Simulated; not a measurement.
Two runs on SnSb

The cell is COD entry 9008724, as deposited and not checked against the literature; nothing was relaxed. The listed cell was then made from it by scaling, straining or moving an atom.

First run: DFT, PBE, all-electron LAPW, scalar-relativistic.

Command: `dft run input.yaml --threads 1 --pin off --max-ram 2048MiB --backend cpu --events-out ev --progress --plain --runs-dir out` The run took 38 s on 1 thread of Arm Neoverse V1, with other jobs on the host, peak memory 0.38 GiB.

```yaml
crystal:
  lattice:
    - [0.0, 3.065, 3.065]
    - [3.065, 0.0, 3.065]
    - [3.065, 3.065, 0.0]
  atoms:
    - { symbol: Sn, position: [-0.013050571, 0.013050571, 0.013050571] }
    - { symbol: Sb, position: [0.5, 0.5, 0.5] }
kpoints:
  mp_grid: { grid: [9, 9, 9] }
scf:
  occupations: { method: fermi_dirac, width: 0.03 }
hamiltonian:
  xc: pbe
  pseudopotentials: { kind: all_electron, lapw: { basis_error: 0.001 } }
output:
  forces: true
  stress: true
  eigenvalues: true
```

Result: converged; pressure 1.74 GPa; largest force 0.127 eV/Å; 9 SCF iterations.

No spin–orbit coupling, which matters for the heavy atoms here.

The input is then changed:

```diff
@@ -8,9 +8,9 @@
     - { symbol: Sb, position: [0.5, 0.5, 0.5] }
 kpoints:
-  mp_grid: { grid: [9, 9, 9] }
+  mp_grid: { grid: [9, 9, 9], shift: [0.5, 0.5, 0.5] }
 scf:
-  occupations: { method: fermi_dirac, width: 0.03 }
+  occupations: { method: gaussian, width: 0.01 }
 hamiltonian:
-  xc: pbe
+  xc: revpbe
   pseudopotentials: { kind: all_electron, lapw: { basis_error: 0.001 } }
 output:
```

(1) Predict the outcome of the changed run.

Answers

(1) It converged; pressure 2.68 GPa; largest force 0.146 eV/Å; 7 SCF iterations.
